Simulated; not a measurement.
**How much do the gradients of P2O3 with hydrogen replacing O depend on the method?**

Cell: a supercell of P2O3 (space group P2_1/m) built from an entry of the Crystallography Open Database (COD), with the ions relaxed around the defect (PBE, within the symmetry of the start).

Space group Cm (No. 8); a = 12.8600, b = 15.7740, c = 7.9742 Å, β = 124.80°.

```csv
site,Wyckoff,site symmetry,x,y,z
P1,2a,m,0.0054,0.0000,0.4908
P2,2a,m,0.5058,0.0000,0.5221
P3,4b,1,0.2460,0.2521,0.4908
P5,2a,m,0.7331,0.0000,0.3501
P6,2a,m,0.2342,0.0000,0.3673
P7,4b,1,0.5200,0.2546,0.6499
P9,4b,1,0.3114,0.4033,0.1175
P10,4b,1,0.3192,0.9059,0.1430
P11,4b,1,0.4349,0.1638,0.8794
P12,4b,1,0.9300,0.1483,0.8624
H,2a,m,0.2922,0.5000,0.0212
O18,2a,m,0.3002,0.0000,0.0345
O19,4b,1,0.4502,0.2600,0.9784
O21,4b,1,0.2210,0.4213,0.1953
O22,4b,1,0.2273,0.9189,0.2279
O23,4b,1,0.5286,0.1760,0.7970
O24,4b,1,0.0238,0.1616,0.7827
O29,4b,1,0.4537,0.4210,0.3157
O30,4b,1,0.4621,0.9190,0.3612
O31,4b,1,0.2933,0.1736,0.6597
O32,4b,1,0.7886,0.1633,0.6448
O37,2a,m,0.3880,0.5000,0.5229
O38,2a,m,0.3885,0.0000,0.5544
O39,4b,1,0.3659,0.2528,0.4625
```

One atom of each set is listed; the run and its k-mesh use a cell of 40 atoms with edges of 10.42, 7.97, 10.18 Å.

First run. The numbers come from a DFT calculation (PBE, plane waves and PAW, scalar-relativistic, 420 eV cutoff, Γ-centred 3×3×3 k-points, Fermi–Dirac smearing 0.01 eV, cell charge +1).

```tsv
site	V_zz (10²¹ V/m²)	η
P1	-15.84	0.16
P2	-15.85	0.01
P5	-15.93	0.17
P9	-11.72	0.02
H	0.82	0.32
O18	11.64	0.50
O19	11.61	0.50
O23	11.41	0.54
O24	11.50	0.54
O29	11.27	0.45
O30	11.54	0.52
O31	11.60	0.51
O32	11.29	0.52
O38	11.57	0.54
```

Second run. The same atoms and settings, except that the functional is r2SCAN and the cutoff is 500 eV.

Q: Given the first result, estimate the second.

A: 

```csv
site,V_zz,η,change of V_zz
P1,-16.35,0.15,-0.51
P2,-16.26,0.01,-0.41
P5,-16.44,0.16,-0.51
P9,-12.19,0.01,-0.47
H,0.82,0.31,0.00
O18,12.18,0.49,+0.54
O19,12.14,0.49,+0.53
O23,11.89,0.53,+0.48
O24,11.99,0.53,+0.49
O29,11.76,0.44,+0.49
O30,12.05,0.51,+0.51
O31,12.11,0.50,+0.51
O32,11.79,0.52,+0.50
O38,12.04,0.53,+0.47
```

The largest change of V_zz is on O18, from 11.64 to 12.18. In per cent, |V_zz| changes by +3 to +4 on P, -1 on H, +4 to +5 on O (all sites that start above 0.5). The table leaves out 10 of the 24 sites, with |V_zz| up to 16.40; their tensors move by 0.49 at most along any direction. The statements above cover all sites.

The defect repeats with the cell of 40 atoms, so it feels its images: sites between two images don't show the values beside a lone defect, and zeros or small values of η there can come from the images' arrangement. O and P carry a gradient in the pure host already, so the values there aren't the defect's effect alone. The relaxation keeps the site symmetry m of the start, so the impurity can move only within its mirror plane; a start off the site could end lower. The symmetry of the start holds H at 1.66 Å from its nearest P, well beyond a usual H–P bond (about 1.4 Å). This is probably a saddle point: let free, the atom would likely move off the site and bind to fewer neighbours, so the values at and beside it aren't those of the real defect. A uniform background compensates the cell's charge.

Cost: of two timed runs behind this (inputs of 40 atoms), the shorter needed 6.1 min of wall time and the longer 15 min, on one thread of Arm Neoverse V2. Launch command: `dft run input.yaml --threads 1 --pin off --max-ram 3072MiB --backend cpu --events-out ev --progress --plain --runs-dir out`. The machines were shared with other jobs. The program was a development build.
